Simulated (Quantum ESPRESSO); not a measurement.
# PtS (P1) in Quantum ESPRESSO: convergence with k mesh

Aim: find how far k mesh must go before the results for PtS settle, at PBEsol. This setting moves, with any that are tied to it; all else stays.

Program: Quantum ESPRESSO 7.5. These are calculated values, not measurements. Logs are shortened: lines on timing, memory, paths and dates and some standing lists are left out, and cuts for length are marked.

**1. The cell of the first run**

The typed cell holds 4 atoms: a = 3.494 Å, b = 3.494 Å, c = 6.116 Å, α = 90.00°, β = 90.00°, γ = 90.00°.

The cell comes from a database or a generator and needn't be the stable form of this composition.

The cell isn't the ideal one: atoms moved at random, drawn with an rms of 0.1 Å.

**2. With k mesh 1 × 1 × 1**

pw.in

```
&CONTROL
  calculation = 'scf'
  prefix = 'pwscf'
  outdir = './tmp'
  pseudo_dir = './pseudo'
  tprnfor = .true.
  tstress = .true.
  disk_io = 'nowf'
/
&SYSTEM
  ibrav = 0
  nat = 4
  ntyp = 2
  ecutwfc = 84
  nbnd = 33
  occupations = 'smearing'
  smearing = 'fd'
  degauss = 0.00734986
/
&ELECTRONS
  conv_thr = 8d-10
  electron_maxstep = 120
  mixing_beta = 0.5
/
ATOMIC_SPECIES
Pt   195.0840 Pt.upf
S     32.0600 S.upf
CELL_PARAMETERS angstrom
   3.4944617300    0.0000000000    0.0000000000
   0.0000000000    3.4944617300    0.0000000000
   0.0000000000    0.0000000000    6.1162938900
ATOMIC_POSITIONS crystal
Pt    -0.0017390000    0.4972200000   -0.0043190000
Pt     0.5107140000   -0.0287160000    0.4993120000
S     -0.0145450000    0.0030370000    0.2452950000
S     -0.0147990000    0.0055330000    0.7592410000
K_POINTS automatic
1 1 1 0 0 0
```

Potentials or basis: PseudoDojo 0.4.1 SR PBEsol standard.

The run is started by

```
$ OMP_NUM_THREADS=1 pw.x -in pw.in > pw.out
```

pw.out:

```text
This program is part of the open-source Quantum ESPRESSO suite
     for quantum simulation of materials; please cite
[... 6 lines left out ...]
     --------------------
     sticks:   dense  smooth     PW     G-vecs:    dense   smooth      PW
     Sum        1177    1177    293                52355    52355    6581

     Using Slab Decomposition

     bravais-lattice index     =            0
     lattice parameter (alat)  =       6.6036  a.u.
     unit-cell volume          =     504.0174 (a.u.)^3
     number of atoms/cell      =            4
     number of atomic types    =            2
     number of electrons       =        48.00
     number of Kohn-Sham states=           33
     kinetic-energy cutoff     =      84.0000  Ry
     charge density cutoff     =     336.0000  Ry
     scf convergence threshold =      8.0E-10
     mixing beta               =       0.5000
     number of iterations used =            8  plain     mixing
     Exchange-correlation= PBESOL
                           (   1   4  10   8   0   0   0)

     celldm(1)=   6.603576  celldm(2)=   0.000000  celldm(3)=   0.000000
     celldm(4)=   0.000000  celldm(5)=   0.000000  celldm(6)=   0.000000

     crystal axes: (cart. coord. in units of alat)
               a(1) = (   1.000000   0.000000   0.000000 )
               a(2) = (   0.000000   1.000000   0.000000 )
               a(3) = (   0.000000   0.000000   1.750282 )

     reciprocal axes: (cart. coord. in units 2 pi/alat)
               b(1) = (  1.000000  0.000000  0.000000 )
               b(2) = (  0.000000  1.000000  0.000000 )
               b(3) = (  0.000000  0.000000  0.571336 )

     PseudoPot. # 1 for Pt read from file:
     Pt.upf
     Pseudo is Norm-conserving + core correction, Zval = 18.0
     Generated using ONCVPSP code by D. R. Hamann
     Using radial grid of 1358 points,  8 beta functions with:
                l(1) =   0
                l(2) =   0
                l(3) =   1
                l(4) =   1
                l(5) =   2
                l(6) =   2
                l(7) =   3
                l(8) =   3

     PseudoPot. # 2 for S  read from file:
     S.upf
     Pseudo is Norm-conserving + core correction, Zval =  6.0
     Generated using ONCVPSP code by D. R. Hamann
     Using radial grid of 1146 points,  6 beta functions with:
                l(1) =   0
                l(2) =   0
                l(3) =   1
                l(4) =   1
                l(5) =   2
                l(6) =   2

     atomic species   valence    mass     pseudopotential
     Pt               18.00   195.08400     Pt( 1.00)
     S                 6.00    32.06000     S ( 1.00)

     No symmetry found

   Cartesian axes

     site n.     atom                  positions (alat units)
         1        Pt     tau(   1) = (  -0.0017390   0.4972200  -0.0075595  )
         2        Pt     tau(   2) = (   0.5107140  -0.0287160   0.8739369  )
         3        S      tau(   3) = (  -0.0145450   0.0030370   0.4293355  )
         4        S      tau(   4) = (  -0.0147990   0.0055330   1.3288859  )

     number of k points=     1  Fermi-Dirac smearing, width (Ry)=  0.0073
                       cart. coord. in units 2pi/alat
        k(    1) = (   0.0000000   0.0000000   0.0000000), wk =   2.0000000

     Dense  grid:    52355 G-vectors     FFT dimensions: (  40,  40,  72)

     Initial potential from superposition of free atoms

     starting charge      47.9997, renormalised to      48.0000
     Starting wfcs are   28 randomized atomic wfcs +    5 random wfcs

     Self-consistent Calculation

     iteration #  1     ecut=    84.00 Ry     beta= 0.50
     Davidson diagonalization with overlap
     ethr =  1.00E-02,  avg # of iterations =  4.0

     Threshold (ethr) on eigenvalues was too large:
     Diagonalizing with lowered threshold

     Davidson diagonalization with overlap
     ethr =  8.72E-04,  avg # of iterations =  6.0

     total energy              =    -566.30674362 Ry
     estimated scf accuracy    <       0.42956799 Ry

     iteration #  2     ecut=    84.00 Ry     beta= 0.50
     Davidson diagonalization with overlap
     ethr =  8.95E-04,  avg # of iterations =  2.0

     total energy              =    -566.42040108 Ry
     estimated scf accuracy    <       0.20796840 Ry

     iteration #  3     ecut=    84.00 Ry     beta= 0.50
     Davidson diagonalization with overlap
     ethr =  4.33E-04,  avg # of iterations =  2.0

     total energy              =    -566.45614343 Ry
     estimated scf accuracy    <       0.00766899 Ry

     iteration #  4     ecut=    84.00 Ry     beta= 0.50
     Davidson diagonalization with overlap
     ethr =  1.60E-05,  avg # of iterations =  2.0

     total energy              =    -566.45601304 Ry
     estimated scf accuracy    <       0.00801978 Ry

     iteration #  5     ecut=    84.00 Ry     beta= 0.50
     Davidson diagonalization with overlap
     ethr =  1.60E-05,  avg # of iterations =  1.0

     total energy              =    -566.45706186 Ry
     estimated scf accuracy    <       0.00027959 Ry

     iteration #  6     ecut=    84.00 Ry     beta= 0.50
     Davidson diagonalization with overlap
     ethr =  5.82E-07,  avg # of iterations =  2.0

     total energy              =    -566.45713655 Ry
     estimated scf accuracy    <       0.00006405 Ry

     iteration #  7     ecut=    84.00 Ry     beta= 0.50
     Davidson diagonalization with overlap
     ethr =  1.33E-07,  avg # of iterations =  2.0

     total energy              =    -566.45714264 Ry
     estimated scf accuracy    <       0.00002250 Ry

     iteration #  8     ecut=    84.00 Ry     beta= 0.50
     Davidson diagonalization with overlap
     ethr =  4.69E-08,  avg # of iterations =  2.0

     total energy              =    -566.45714594 Ry
     estimated scf accuracy    <       0.00000054 Ry

     iteration #  9     ecut=    84.00 Ry     beta= 0.50
     Davidson diagonalization with overlap
     ethr =  1.12E-09,  avg # of iterations =  4.0

     total energy              =    -566.45714616 Ry
     estimated scf accuracy    <       0.00000005 Ry

     iteration # 10     ecut=    84.00 Ry     beta= 0.50
     Davidson diagonalization with overlap
     ethr =  1.05E-10,  avg # of iterations =  2.0

     total energy              =    -566.45714616 Ry
     estimated scf accuracy    <          9.4E-09 Ry

     iteration # 11     ecut=    84.00 Ry     beta= 0.50
     Davidson diagonalization with overlap
     ethr =  1.95E-11,  avg # of iterations =  2.0

     End of self-consistent calculation

          k = 0.0000 0.0000 0.0000 (  6581 PWs)   bands (ev):

   -86.5735 -86.2191 -40.9284 -40.8611 -40.5300 -40.5164 -40.1852 -39.8522
    -2.9937  -0.7781   3.5218   5.7140   6.2707   7.7790   8.5869   9.1136
     9.4683   9.7125   9.8165   9.9544  10.0268  10.2332  10.5032  11.2196
    15.4050  15.7172  15.7764  17.5801  19.1522  19.2926  19.8996  19.9463
    22.1803

     the Fermi energy is    13.3109 ev

!    total energy              =    -566.45714617 Ry
     estimated scf accuracy    <          2.7E-10 Ry
     smearing contrib. (-TS)   =      -0.00000000 Ry
     internal energy E=F+TS    =    -566.45714617 Ry

     The total energy is F=E-TS. E is the sum of the following terms:
     one-electron contribution =    -226.60004842 Ry
     hartree contribution      =     131.61098293 Ry
     xc contribution           =    -107.22866910 Ry
     ewald contribution        =    -364.23941157 Ry

     convergence has been achieved in  11 iterations

     Forces acting on atoms (cartesian axes, Ry/au):

     atom    1 type  1   force =    -0.03584173    0.04137099    0.05054839
     atom    2 type  1   force =    -0.07724888    0.06118877    0.01491836
     atom    3 type  2   force =     0.05839493   -0.04892239    0.01718273
     atom    4 type  2   force =     0.05469568   -0.05363737   -0.08264948

     Total force =     0.185158     Total SCF correction =     0.000027

     Computing stress (Cartesian axis) and pressure

          total   stress  (Ry/bohr**3)                   (kbar)     P=     -140.63
  -0.00164889   0.00003854  -0.00000220         -242.56        5.67       -0.32
   0.00003854  -0.00163741   0.00000487            5.67     -240.87        0.72
  -0.00000220   0.00000487   0.00041839           -0.32        0.72       61.55

=------------------------------------------------------------------------------=
   JOB DONE.
=------------------------------------------------------------------------------=
```

It took 5.2 s on 1 thread of Arm Neoverse V1, shared host; peak memory 0.12 GiB.

What came out:

| Quantity | Value |
| --- | --- |
| Free energy | -7707.0421 eV |
| Pressure | -14.1 GPa |
| Largest force | 2.897 eV/Å |
| Band gap on the k mesh | 4.19 eV, direct |

**3. With k mesh 2 × 2 × 1**

pw.in: that of step 2 with these lines changed.

```diff
@@ -37,2 +37,2 @@
 K_POINTS automatic
-1 1 1 0 0 0
+2 2 1 0 0 0
```

Potentials or basis: PseudoDojo 0.4.1 SR PBEsol standard.

The run is started by

```
$ OMP_NUM_THREADS=1 pw.x -in pw.in > pw.out
```

Wall time 18 s (1 thread of Arm Neoverse V1, shared host); peak memory 0.13 GiB.

Results:

| Quantity | Value |
| --- | --- |
| Free energy | -7705.4229 eV |
| Pressure | 2.0 GPa |
| Largest force | 1.954 eV/Å |

**4. With k mesh 2 × 2 × 2**

pw.in: that of step 3 with these lines changed.

```diff
@@ -37,2 +37,2 @@
 K_POINTS automatic
-2 2 1 0 0 0
+2 2 2 0 0 0
```

The run is started by

```
$ OMP_NUM_THREADS=1 pw.x -in pw.in > pw.out
```

Run time: 34 s. Hardware: 1 thread of Arm Neoverse V1, shared host; peak memory 0.15 GiB.

Results:

```yaml
Free_energy: -7705.8537 eV
Pressure: 0.8 GPa
Largest_force: 2.041 eV/Å
```

**5. With k mesh 3 × 3 × 2**

pw.in: that of step 4 with these lines changed.

```diff
@@ -37,2 +37,2 @@
 K_POINTS automatic
-2 2 2 0 0 0
+3 3 2 0 0 0
```

The run is started by

```
$ OMP_NUM_THREADS=1 pw.x -in pw.in > pw.out
```

Wall time 41 s (1 thread of Arm Neoverse V1, shared host); peak memory 0.15 GiB.

Results (log left out):

```
Free energy            : -7706.3417 eV
Pressure               : -2.9 GPa
Largest force          : 2.065 eV/Å
Band gap on the k mesh : 0.81 eV, indirect (least direct gap 1.28 eV)
```

**6. With k mesh 4 × 4 × 3**

pw.in: that of step 5 with these lines changed.

```diff
@@ -37,2 +37,2 @@
 K_POINTS automatic
-3 3 2 0 0 0
+4 4 3 0 0 0
```

Potentials or basis: PseudoDojo 0.4.1 SR PBEsol standard.

The run is started by

```
$ OMP_NUM_THREADS=1 pw.x -in pw.in > pw.out
```

It took 1.8 min on 1 thread of Arm Neoverse V1, shared host; peak memory 0.21 GiB.

It converged, with:

```yaml
Free_energy: -7706.3961 eV
Pressure: -1.9 GPa
Largest_force: 2.010 eV/Å
```

**7. With k mesh 5 × 5 × 4**

pw.in: that of step 6 with these lines changed.

```diff
@@ -37,2 +37,2 @@
 K_POINTS automatic
-4 4 3 0 0 0
+5 5 4 0 0 0
```

The run is started by

```
$ OMP_NUM_THREADS=1 pw.x -in pw.in > pw.out
```

Wall time 3.4 min (1 thread of Arm Neoverse V1, shared host); peak memory 0.29 GiB.

The run converged. Its results:

```
Free energy            : -7706.4282 eV
Pressure               : -2.4 GPa
Largest force          : 2.031 eV/Å
Band gap on the k mesh : 0.62 eV, indirect (least direct gap 0.80 eV)
```

**8. With k mesh 6 × 6 × 4**

pw.in: that of step 7 with these lines changed.

```diff
@@ -37,2 +37,2 @@
 K_POINTS automatic
-5 5 4 0 0 0
+6 6 4 0 0 0
```

The run is started by

```
$ OMP_NUM_THREADS=1 pw.x -in pw.in > pw.out
```

Wall time 5.1 min (1 thread of Arm Neoverse V1, shared host); peak memory 0.37 GiB.

Results (log left out):

```
Free energy            : -7706.4163 eV
Pressure               : -2.2 GPa
Largest force          : 2.023 eV/Å
Band gap on the k mesh : 0.34 eV, direct
```

**9. Summary**

| k mesh | energy less the tightest run, at zero smearing (meV/atom) | pressure (GPa) | largest force (eV/Å) | SCF cycles | CPU time (s) | peak memory (GiB) |
| --- | --- | --- | --- | --- | --- | --- |
| 1 × 1 × 1 | -157.29 | -14.06 | 2.897 | 11 | 5.2 | 0.12 |
| 2 × 2 × 1 | 253.99 | 1.99 | 1.954 | 11 | 18 | 0.13 |
| 2 × 2 × 2 | 144.07 | 0.78 | 2.041 | 11 | 34 | 0.15 |
| 3 × 3 × 2 | 18.37 | -2.92 | 2.065 | 11 | 41 | 0.15 |
| 4 × 4 × 3 | 5.29 | -1.85 | 2.010 | 11 | 110 | 0.21 |
| 5 × 5 × 4 | -3.31 | -2.45 | 2.031 | 11 | 200 | 0.29 |
| 6 × 6 × 4 | 0.00 | -2.21 | 2.023 | 11 | 310 | 0.37 |

Not settled before the last step: the energy (to 1 meV/atom), the pressure (to 0.1 GPa), the largest force (to 0.005 eV/Å). Meshes of other sizes hit other points, so gaps and Fermi surfaces needn't settle smoothly. The tightest run that finished is the yardstick and may itself not be fully converged.

Caveats: spin-orbit coupling is left out, which moves the levels of the heavy elements.
